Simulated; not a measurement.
# Hf5Si3: a trial structure relaxed

Where does Hf5Si3 go from the start given, structure listed in a database for this formula (P6_3/mcm, No. 193)?

Computed with an electronic-structure code (DFT PBE, scalar-relativistic, plane waves, PAW, unless a step's input says otherwise).

## (1) The system as given

It takes space group P6_3/mcm (No. 193, hexagonal). The conventional cell has a = 7.850 Å, b = 7.850 Å, c = 5.476 Å, α = 90.00°, β = 90.00°, γ = 120.00°. Hf (site symmetry m2m) has 5 Si at 2.69 to 2.94 Å as nearest neighbours. Around Hf (site symmetry 32) lie 2 Hf at 2.74 Å and 6 Si at 2.78 Å. Si (site symmetry m2m) is surrounded by 9 Hf at 2.69 to 2.94 Å.

Coordinates:

```cif
data_structure
_symmetry_space_group_name_H-M 'P6_3/mcm'
_symmetry_Int_Tables_number 193
_cell_length_a 7.8504
_cell_length_b 7.8504
_cell_length_c 5.4763
_cell_angle_alpha 90.000
_cell_angle_beta 90.000
_cell_angle_gamma 120.000
_cell_volume 292.28
loop_
_atom_site_label
_atom_site_type_symbol
_atom_site_symmetry_multiplicity
_atom_site_Wyckoff_symbol
_atom_site_fract_x
_atom_site_fract_y
_atom_site_fract_z
_atom_site_occupancy
Hf1 Hf 6 g 0.00000 0.74697 0.75000 1
Hf2 Hf 4 d 0.33333 0.66667 0.50000 1
Si1 Si 6 g 0.39070 0.00000 0.75000 1
```

## (2) Quick check of gap, pressure and forces

input.yaml reads:

```yaml
crystal:
  lattice:
    - [7.8504235618, 0.0, 0.0]
    - [-3.9252117809, 6.798666235, 0.0]
    - [0.0, 0.0, 5.47632421]
  atoms:
    - { symbol: Hf, position: [0.0, 0.74697015, 0.75] }
    - { symbol: Hf, position: [0.0, 0.25302985, 0.25] }
    - { symbol: Hf, position: [0.74697015, 0.74697015, 0.25] }
    - { symbol: Hf, position: [0.74697015, 0.0, 0.75] }
    - { symbol: Hf, position: [0.25302985, 0.25302985, 0.75] }
    - { symbol: Hf, position: [0.25302985, 0.0, 0.25] }
    - { symbol: Hf, position: [0.33333333, 0.66666667, 0.5] }
    - { symbol: Hf, position: [0.66666667, 0.33333333, 0.0] }
    - { symbol: Hf, position: [0.66666667, 0.33333333, 0.5] }
    - { symbol: Hf, position: [0.33333333, 0.66666667, 0.0] }
    - { symbol: Si, position: [0.39069613, 0.0, 0.75] }
    - { symbol: Si, position: [0.39069613, 0.39069613, 0.25] }
    - { symbol: Si, position: [0.0, 0.60930387, 0.25] }
    - { symbol: Si, position: [0.0, 0.39069613, 0.75] }
    - { symbol: Si, position: [0.60930387, 0.60930387, 0.75] }
    - { symbol: Si, position: [0.60930387, 0.0, 0.25] }
basis:
  ecutwfc: 420
kpoints:
  mp_grid: { grid: [3, 3, 4] }
hamiltonian:
  xc: pbe
scf:
  occupations: { method: gaussian, width: 0.1 }
  lower_state_search: "off"
output:
  forces: true
  stress: true
  eigenvalues: true
```

Run with:

```
dft run input.yaml --threads 1 --pin off --max-ram 2560MiB --backend cpu --events-out ev --progress --plain --runs-dir out
```

Output, shortened:

```text
Warning: RAYON_NUM_THREADS=1 ignored (pool sized by the plan → 1); use --threads N
[...]
Pseudopotentials: kind: paw
Pseudopotential: Hf, paw, valence charge 26, recommended cutoff 420 eV (normal), Hf.paw
Pseudopotential: Si, paw, valence charge 4, recommended cutoff 420 eV (normal), Si.paw
Functional definition: PBE
[...]
Crystal: 16 atoms, lattice volume = 292.285 Å³
Basis set: ecut = 420 eV, 5689 PW (Γ), exchange–correlation on 108×108×80 points (8 copies of the dense FFT grid, shifted against one another)
Bands: 171, of which v1, the nominal top of the filled ones, is band 142 counted from 1 (141 counted from 0)
Symmetry: 24 space group operations
Space group: P63/mcm (ITA 193), of the structure as read, at distance tolerance 6.6e-5 Å
k-points: 9 of 36
[...]
SCF iter   1: F=—  HF=-161040.232418 eV  |F-HF|=—  |Δ(HF+E_count)|=         —  Δρ=6.65e-3  dr2=7.23e-1  ethr=1.77e-3  ⟨swp⟩=5.3  Hψ=5042  notcnv=0  defer=15
[...]
SCF iter  10: F=-161040.153971 eV  HF=-161040.153971 eV  |F-HF|=6.49e-9  |Δ(HF+E_count)|=   8.82e-9  Δρ=2.50e-6  dr2=2.11e-8  ethr=3.52e-11  ⟨swp⟩=11.1  Hψ=7901  notcnv=0
[...]
SCF converged after 10 iterations
Free energy (F): -161040.153971 eV
[...]
E sigma→0 (E₀):  -161040.116636 eV
Entropy (-TS):   -0.074669 eV (-4.667 meV/atom)
Fermi energy:    18.134247 eV
[...]
--- Forces (eV/Å), atoms counted from 1 ---
  atom   1  Hf    -0.07989080     0.13837493     0.00000000
  atom   2  Hf     0.07989080    -0.13837493     0.00000000
  atom   3  Hf     0.07989080     0.13837493     0.00000000
  atom   4  Hf     0.15978161     0.00000000     0.00000000
  atom   5  Hf    -0.07989080    -0.13837493     0.00000000
  atom   6  Hf    -0.15978161    -0.00000000     0.00000000
  atom   7  Hf    -0.00000000     0.00000000     0.00000000
  atom   8  Hf    -0.00000000    -0.00000000     0.00000000
[...]
--- Stress (GPa, compression-positive) ---
        2.552274       0.000000       0.000000
       -0.000000       2.552274       0.000000
        0.000000       0.000000       2.779267
  P = ⅓ Tr σ = 2.6279 GPa (26.279 kbar)
--- Band table (eV; the first three rows and the last of 9) ---
[...]
```

It took 65 s on 1 thread of Arm Neoverse N1, shared host; peak memory 0.76 GiB.

From the probe: pressure 2.6 GPa, largest force 0.16 eV/Å, gap on this mesh none (metal). The gap decides the next run's mesh: 6×6×8 points.

## (3) Full relaxation

Changes to input.yaml since step 2:

```diff
@@ -25,3 +25,3 @@
 kpoints:
-  mp_grid: { grid: [3, 3, 4] }
+  mp_grid: { grid: [6, 6, 8] }
 hamiltonian:
@@ -30,3 +30,2 @@
   occupations: { method: gaussian, width: 0.1 }
-  lower_state_search: "off"
 output:
@@ -35 +34,6 @@
   eigenvalues: true
+relax:
+  adjacent_minimum: "off"
+  f_tol: 0.01
+  max_steps: 80
+  cell: { stress_tol: 0.05 }
```

Run with:

```
dft run input.yaml --threads 1 --pin off --max-ram 2560MiB --backend cpu --events-out ev --progress --plain --runs-dir out
```

Output:

```text
Warning: RAYON_NUM_THREADS=1 ignored (pool sized by the plan → 1); use --threads N
Engine: dft, aarch64-unknown-linux-gnu
[... 4 set-up lines as earlier in the session ...]
  parameter kappa = 0.804
  parameter beta = 0.06672455060314922
  exchange = pbe_x(kappa = kappa, mu = beta*pi^2/3)
  correlation = pbe_c(beta = beta)
Crystal: 16 atoms, lattice volume = 292.285 Å³
Basis set: ecut = 420 eV, 5689 PW (Γ), exchange–correlation on 108×108×80 points (8 copies of the dense FFT grid, shifted against one another)
Bands: 171, of which v1, the nominal top of the filled ones, is band 142 counted from 1 (141 counted from 0)
[... 2 set-up lines as earlier in the session ...]
k-points: 35 of 288
Non-local potential: Hf, projectors of the file, l = 0: 3, l = 1: 2, l = 2: 2, l = 3: 3
Non-local potential: Si, projectors of the file, l = 0: 2, l = 1: 2, l = 2: 2
PAW form: soft (Blöchl's): semilocal exchange-correlation on the pseudo side does not see the compensation charge
PAW one-centre angular grid: Hf, 590 points (default); XC on 64 Gauss nodes
PAW one-centre angular grid: Si, 110 points (default); XC on 64 Gauss nodes
Initial density: superposition of atomic densities (neutral atoms: chi_scale 0, normalization atom), corrected by the library's trained network
Initial wavefunctions: pseudopotential atomic-orbital guess
Functional: x = pbe(κ = 0.804, μ = 0.2195149727645171), c = pbe(β = 0.06672455060314922)
SCF iter   1: F=—  HF=-161040.354911 eV  |F-HF|=—  |Δ(HF+E_count)|=         —  Δρ=5.74e-3  dr2=5.98e-1  ethr=1.77e-3  ⟨swp⟩=5.5  Hψ=19857  notcnv=0  defer=51
preconditioner: auto → Kerker (q_TF=auto, 2.715 Å⁻¹)  [metal: Δε(μ)=0.018 eV  Ē_g=16.722 eV  σ=0.100 eV  W_gap=0.10  n_scr=106 (ndim 8)  ℏωp=35.3 eV  f_vac=0.000  D(μ)=5.29/eV (n_scr^D=26)]
SCF iter   2: F=—  HF=-161040.307571 eV  |F-HF|=—  |Δ(HF+E_count)|=   4.73e-2  Δρ=3.08e-3  dr2=1.82e-1  ethr=2.11e-4  ⟨swp⟩=1.0  Hψ=6895  notcnv=0  defer=114
SCF iter   3: F=—  HF=-161040.290371 eV  |F-HF|=—  |Δ(HF+E_count)|=   1.72e-2  Δρ=1.28e-3  dr2=2.25e-2  ethr=6.41e-5  ⟨swp⟩=2.0  Hψ=7330  notcnv=0  defer=114
SCF iter   4: F=—  HF=-161040.282692 eV  |F-HF|=—  |Δ(HF+E_count)|=   7.68e-3  Δρ=9.18e-4  dr2=7.11e-3  ethr=7.93e-6  ⟨swp⟩=2.0  Hψ=9998  notcnv=0  defer=114
SCF iter   5: F=—  HF=-161040.280502 eV  |F-HF|=—  |Δ(HF+E_count)|=   2.19e-3  Δρ=2.29e-4  dr2=7.18e-4  ethr=2.50e-6  ⟨swp⟩=2.0  Hψ=6180  notcnv=0  defer=114
SCF iter   6: F=—  HF=-161040.280427 eV  |F-HF|=—  |Δ(HF+E_count)|=   7.50e-5  Δρ=1.19e-4  dr2=4.87e-5  ethr=2.53e-7  ⟨swp⟩=2.0  Hψ=10214  notcnv=0  defer=114
SCF iter   7: F=—  HF=-161040.280618 eV  |F-HF|=—  |Δ(HF+E_count)|=   1.91e-4  Δρ=7.53e-5  dr2=1.82e-5  ethr=1.72e-8  ⟨swp⟩=2.8  Hψ=11130  notcnv=0  defer=631
SCF iter   8: F=—  HF=-161040.280588 eV  |F-HF|=—  |Δ(HF+E_count)|=   3.03e-5  Δρ=2.16e-5  dr2=2.50e-6  ethr=6.41e-9  ⟨swp⟩=2.1  Hψ=10253  notcnv=0  defer=643
SCF iter   9: F=—  HF=-161040.280588 eV  |F-HF|=—  |Δ(HF+E_count)|=   3.80e-7  Δρ=9.34e-6  dr2=5.63e-7  ethr=8.80e-10  ⟨swp⟩=2.0  Hψ=10228  notcnv=0  defer=643
SCF iter  10: F=-161040.280588 eV  HF=-161040.280588 eV  |F-HF|=2.10e-9  |Δ(HF+E_count)|=   8.79e-8  Δρ=1.69e-6  dr2=9.11e-9  ethr=3.52e-11  ⟨swp⟩=9.5  Hψ=30990  notcnv=0
SCF 1 converged in 10 iterations: F = -161040.280588 eV  dr2 = 9.11e-9
relax step   1: F+E_penalty+E_count = -161040.28058817 eV  Δ(F+E_penalty+E_count) = +0.000e0 eV  max|allowed force component| = 1.089e-1 eV/Å  Δτ_max = 0.0000 Å  P = +2.495 GPa  Ω = 292.285 Å³  (10 SCF iters, dr2 threshold 1.00e-7 eV, accepted)
[... 16 lines left out ...]
relax step   2: F+E_penalty+E_count = -161040.13803563 eV  Δ(F+E_penalty+E_count) = +1.426e-1 eV  max|allowed force component| = 2.740e-1 eV/Å  Δτ_max = 0.0227 Å  P = -4.747 GPa  Ω = 307.586 Å³  energy of the carried Pulay correction = -3.982e-3 eV  (9 SCF iters, dr2 threshold 1.60e-6 eV, rejected (line search))
[... 16 lines left out ...]
relax step   3: F+E_penalty+E_count = -161040.31769977 eV  Δ(F+E_penalty+E_count) = -3.711e-2 eV  max|allowed force component| = 7.775e-3 eV/Å  Δτ_max = 0.0038 Å  P = -0.157 GPa  Ω = 297.480 Å³  energy of the carried Pulay correction = -1.375e-3 eV  (11 SCF iters, accepted)
[... 9 lines left out ...]
relax step   4: F+E_penalty+E_count = -161040.31801453 eV  Δ(F+E_penalty+E_count) = -3.148e-4 eV  max|allowed force component| = 4.754e-3 eV/Å  Δτ_max = 0.0017 Å  P = -0.006 GPa  Ω = 297.130 Å³  energy of the carried Pulay correction = -1.283e-3 eV  (5 SCF iters, dr2 threshold 8.12e-8 eV, accepted)
[... 10 lines left out ...]
relax step   5: F+E_penalty+E_count = -161040.31929059 eV  Δ(F+E_penalty+E_count) = -1.276e-3 eV  max|allowed force component| = 4.822e-3 eV/Å  Δτ_max = 0.0000 Å  P = -0.005 GPa  Ω = 297.130 Å³  stress off target by 1.07e-2 GPa  SCF on the basis re-selected at this cell (its energy is not comparable with the rows above)  (6 SCF iters)
basis re-selected at this cell: Δ(F+E_penalty+E_count) = -1.276e-3 eV, ΔP = +0.001 GPa vs the last step (what re-selecting the basis moved, of the pressure what is left beyond the Pulay correction that the steps carried, after the strain that the cell walked since its last selection, with what the two solves' SCF thresholds leave and, on support functions, any second-order correction that the steps lacked; it is no measure of the basis error at this ecutwfc). This SCF's stress stands 1.07e-2 GPa from its target on what of the cell is left free (relax.cell.stress_tol is 5.00e-2 GPa) and its largest allowed force component is 4.82e-3 eV/Å (relax.f_tol is 1.00e-2 eV/Å): within both
SCF converged after 6 iterations
Free energy (F): -161040.319291 eV
Harris-Foulkes:  -161040.319291 eV  (|F-HF|=2.91e-11)
Internal energy: -161040.284944 eV  (E = F + TS)
E sigma→0 (E₀):  -161040.302117 eV
Entropy (-TS):   -0.034347 eV (-2.147 meV/atom)
Fermi energy:    17.870107 eV
--- Per-component energies (eV) ---
  E_band       = 160.136915
  E_kinetic    = 4491.090496
  E_local      = -56685.404902  (includes V_loc(G=0)·N_el)
  E_nonlocal   = -12291.110214
  E_hartree    = 26689.679158
  E_xc         = -3339.632030
  E_vxc        = -2954.177017  (∫ρ·V_xc dr)
  E_paw        = -72349.792043  (= ΣΔE_a)
  E_vpaw       = 14220.379027  (= ΣTr[D̂ρ^β])
  E_aug_tail   = 0.000023  (compensation charges beyond the density's cutoff)
  E_ewald      = -47555.115432
  E_smearing   = -0.034347  (= −TS)
  E_closure    = -0.000000  (closes the sum)
  Σ components = -161040.319291   (vs F -161040.319291, Δ=0.00e0)
--- Forces (eV/Å), atoms counted from 1 ---
  atom   1  Hf    -0.00143027     0.00247730     0.00000000
  atom   2  Hf     0.00143027    -0.00247730     0.00000000
  atom   3  Hf     0.00143027     0.00247730     0.00000000
  atom   4  Hf     0.00286054     0.00000000     0.00000000
  atom   5  Hf    -0.00143027    -0.00247730     0.00000000
  atom   6  Hf    -0.00286054    -0.00000000     0.00000000
  atom   7  Hf     0.00000000     0.00000000    -0.00000000
  atom   8  Hf    -0.00000000    -0.00000000     0.00000000
  atom   9  Hf    -0.00000000    -0.00000000     0.00000000
  atom  10  Hf    -0.00000000     0.00000000    -0.00000000
  atom  11  Si    -0.00482160     0.00000000     0.00000000
  atom  12  Si    -0.00241080    -0.00417562     0.00000000
  atom  13  Si    -0.00241080     0.00417562     0.00000000
  atom  14  Si     0.00241080    -0.00417562     0.00000000
  atom  15  Si     0.00241080     0.00417562     0.00000000
  atom  16  Si     0.00482160     0.00000000     0.00000000
  max |Σ_I F_I| component: 1.19e-17 eV/Å
--- Stress (GPa, compression-positive) ---
       -0.010711       0.000000       0.000000
        0.000000      -0.010711       0.000000
        0.000000       0.000000       0.005779
  P = ⅓ Tr σ = -0.0052 GPa (-0.052 kbar)
--- Band table (eV; the first three rows and the last of 35) ---
  k-point 0: bands = ["-44.1114", "-44.1024", "-44.1024", "-44.0955", "-44.0947", "-44.0947", "-43.4503", "-43.4501", "-43.3349", "-43.3348", "-12.9727", "-12.9429", "-12.9314", "-12.8999", "-12.8561", "-12.8561", "-12.8260", "-12.8260", "-12.7990", "-12.7990", "-12.7667", "-12.7331", "-12.7331", "-12.7304", "-12.7302", "-12.7302", "-12.7173", "-12.7173", "-12.6652", "-12.5831", "-12.2119", "-12.2119", "-12.2066", "-12.2066", "-12.0519", "-12.0519", "-12.0490", "-12.0490", "-11.4336", "-11.4331", "5.8661", "5.8704", "5.8711", "5.8711", "5.8746", "5.8755", "5.8791", "5.8791", "5.8800", "5.8800", "5.8805", "5.8805", "5.9214", "5.9214", "5.9216", "5.9216", "5.9234", "5.9250", "5.9267", "5.9267", "5.9290", "5.9308", "5.9308", "5.9349", "5.9358", "5.9358", "5.9365", "5.9371", "5.9388", "5.9388", "5.9421", "5.9421", "5.9443", "5.9452", "5.9452", "5.9454", "5.9459", "5.9465", "5.9465", "5.9465", "5.9465", "5.9486", "6.5538", "6.5629", "6.5797", "6.5797", "6.5800", "6.5800", "6.5985", "6.5985", "6.6008", "6.6008", "6.6151", "6.6193", "6.6231", "6.6240", "6.6254", "6.6263", "6.6269", "6.6298", "6.6389", "6.6389", "6.6393", "6.6393", "6.6777", "6.6777", "6.6796", "6.6796", "6.7010", "6.7016", "7.4498", "9.5554", "9.5554", "10.2962", "10.2962", "10.6886", "12.0938", "13.1183", "13.4426", "13.4426", "13.6847", "14.0737", "14.0737", "14.5910", "14.5910", "15.1127", "15.1127", "15.9027", "15.9704", "16.1056", "16.1056", "16.1239", "16.1239", "16.2400", "16.2803", "16.4165", "16.4165", "16.6458", "16.8516", "17.0869", "17.0869", "17.3598", "18.1162", "18.2916", "18.2916", "18.5047", "18.6418", "18.6418", "19.1014", "19.1014", "19.8075", "20.7089", "20.7089", "20.7582", "20.7582", "21.3327", "21.3327", "21.4213", "21.4995", "21.6695", "21.6695", "21.6866", "21.9321", "21.9321", "21.9360", "22.0413", "22.0413", "22.5094", "22.5189", "22.6470", "22.6470"]
[... 3 lines left out ...]
--- Relaxed structure (4 steps of the walk, 3 accepted, 1 SCFs on fresh bases) ---
  F+E_penalty+E_count = -161040.31929059 eV   max|allowed force component| = 4.822e-3 eV/Å   (the final SCF, on the basis selected at the relaxed cell)
  cell:  # Å, volume = 297.1304 Å³
    - [7.891644113442586, 9.492640037508405e-36, 0.0]
    - [-3.945822056721293, 6.834364279867205, 0.0]
    - [0.0, 0.0, 5.509109601651493]
  atoms:
    - { symbol: Hf, position: [-5.551115123125783e-17, 0.7476010049301276, 0.7499999999999998] }
    - { symbol: Hf, position: [0.0, 0.2523989950698723, 0.24999999999999997] }
    - { symbol: Hf, position: [0.7476010049301276, 0.7476010049301276, 0.24999999999999997] }
    - { symbol: Hf, position: [0.7476010049301277, 2.59143259779492e-20, 0.7499999999999998] }
    - { symbol: Hf, position: [0.2523989950698723, 0.2523989950698723, 0.7499999999999998] }
    - { symbol: Hf, position: [0.2523989950698723, 2.59143259779492e-20, 0.24999999999999997] }
    - { symbol: Hf, position: [0.33333333333333326, 0.6666666666666665, 0.49999999999999994] }
    - { symbol: Hf, position: [0.6666666666666666, 0.33333333333333326, -1.4310016545718566e-36] }
    - { symbol: Hf, position: [0.6666666666666666, 0.33333333333333326, 0.49999999999999994] }
    - { symbol: Hf, position: [0.33333333333333326, 0.6666666666666665, -1.4310016545718566e-36] }
    - { symbol: Si, position: [0.3907607817536925, 2.59143259779492e-20, 0.7499999999999998] }
    - { symbol: Si, position: [0.3907607817536925, 0.3907607817536925, 0.24999999999999997] }
    - { symbol: Si, position: [5.551115123125783e-17, 0.6092392182463076, 0.24999999999999997] }
    - { symbol: Si, position: [0.0, 0.3907607817536925, 0.7499999999999998] }
    - { symbol: Si, position: [0.6092392182463076, 0.6092392182463076, 0.7499999999999998] }
    - { symbol: Si, position: [0.6092392182463074, 2.59143259779492e-20, 0.24999999999999997] }
```

Run time: 25 min. Hardware: 1 thread of Arm Neoverse N1, shared host; peak memory 1.4 GiB.

Step by step:

```csv
step,E - E(step 1) (eV/cell),largest force component (eV/Å),pressure (GPa),volume (Å³)
1,0.0000,0.1089,2.50,292.28
2,0.1426,0.2740,-4.75,307.59
3,-0.0371,0.0078,-0.16,297.48
4,-0.0374,0.0048,-0.01,297.13
5,-0.0387,0.0048,-0.01,297.13
```

Step 1 is the start. Step 5 repeats the geometry before it on a plane-wave basis chosen anew for that cell, so its energy need not be comparable with the rows above. Step 2 was tried and not accepted.

|  | before | after | change |
| --- | --- | --- | --- |
| a (Å) | 7.850 | 7.892 | +0.5 % |
| b (Å) | 7.850 | 7.892 | +0.5 % |
| c (Å) | 5.476 | 5.509 | +0.6 % |
| volume (Å³/atom) | 18.27 | 18.57 | +1.7 % |
| shortest distance (Å) | 2.695 | 2.708 | +0.5 % |
| space group (0.01 Å) | P6_3/mcm | P6_3/mcm | same |

Forces and stress were held to the start's 24 operations: a distortion of lower symmetry was not tested.

## (4) Results

Formation energies count from the elements, computed with the same settings in runs not shown here.

```
                          quantity                                                                       value
                              cell  a = 7.892 Å, b = 7.892 Å, c = 5.509 Å, α = 90.00°, β = 90.00°, γ = 120.00°
                       space group                                                          P6_3/mcm (No. 193)
                            volume                                                               18.57 Å³/atom
                   gap on the mesh                                                                none (metal)
formation energy from the elements                                                              -0.740 eV/atom
```

In words: The space group stayed P6_3/mcm, and from the first guess the volume went from 18.27 to 18.57 Å³/atom. With -0.74 eV/atom it lies under the elements, which doesn't yet make it stable against other compounds of them. Spin-orbit coupling is left out for Hf.
